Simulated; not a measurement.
MnAlGe under changes of volume

One of the cells (15.148 Å³/atom); the others are scaled copies at fixed shape and fractional positions:

```xyz
6
Lattice="3.9140 0.0000 0.0000 0.0000 3.9140 0.0000 0.0000 0.0000 5.9330" Properties=species:S:1:pos:R:3 pbc="T T T"
Ge    0.0000    1.9570    4.2718
Ge    1.9570    0.0000    1.6612
Mn    1.9570    1.9570    0.0000
Mn    0.0000    0.0000    0.0000
Al    0.0000    1.9570    1.6197
Al    1.9570    0.0000    4.3133
```

- Program: an electronic-structure code
- Functional: PBEsol
- Potentials or basis: all-electron LAPW, scalar-relativistic
- Cutoff: 281 eV (chosen from the basis error)
- Basis error allowed: 0.001 eV/atom
- k mesh: 7 × 7 × 5
- Occupations: fermi-dirac, width 0.05 eV
- Spin: collinear spin, ferromagnetic start
- Starting moments: [0.0, 0.0, 4.0, 4.0, 0.0, 0.0] μB

```csv
volume (Å³/atom),energy over the lowest point (meV/atom),pressure (GPa),moment (μB per cell),largest force (eV/Å)
14.239,1.62,2.4,3.33,1.055
14.542,0.00,-0.6,3.37,0.950
14.845,3.63,-3.2,3.41,0.853
15.148,?,?,?,?
15.451,24.52,-7.6,3.49,0.680
15.754,40.78,-9.4,3.58,0.620
16.057,59.94,-10.8,3.74,0.589
```

Q: What does the run at 15.148 Å³/atom give?

A: Energy over the lowest point 11.95 meV/atom; pressure -5.5 GPa; moment 3.45 μB per cell; largest force 0.762 eV/Å.

Worked out: A Birch-Murnaghan fit of order 3 (a polynomial in V^(-2/3)) to the other rows has its minimum at 14.48 Å³/atom with B0 = V·E''(V) = 139 GPa and B' = 5.3 at fixed shape and positions, which overstates the stiffness. It gives 12.05 meV/atom at 15.148 Å³/atom, against the run's 11.95, and -dE/dV = -5.6 GPa, against -5.5. A parabola through the other rows of the moment, of slope 0.204 μB per Å³/atom there, gives 3.44 μB, against the run's 3.45.

Energies are extrapolated to zero smearing.

Caveats: forces of over 1 eV/Å show positions far from the minimum, so gaps and moduli don't describe the material at rest (some runs).

Time and hardware: 7 timed runs behind this (PBEsol single point; inputs of 6 atoms) took 79 to 84 s of wall time each (median 80 s), on 4 threads of AMD EPYC 7R43 (Zen 3). Launch command: `dft run input.yaml --threads 4 --pin off --max-ram 14336MiB --backend cpu --events-out ev --progress --plain --runs-dir out`. The hosts were shared with other jobs. The program was a development build.
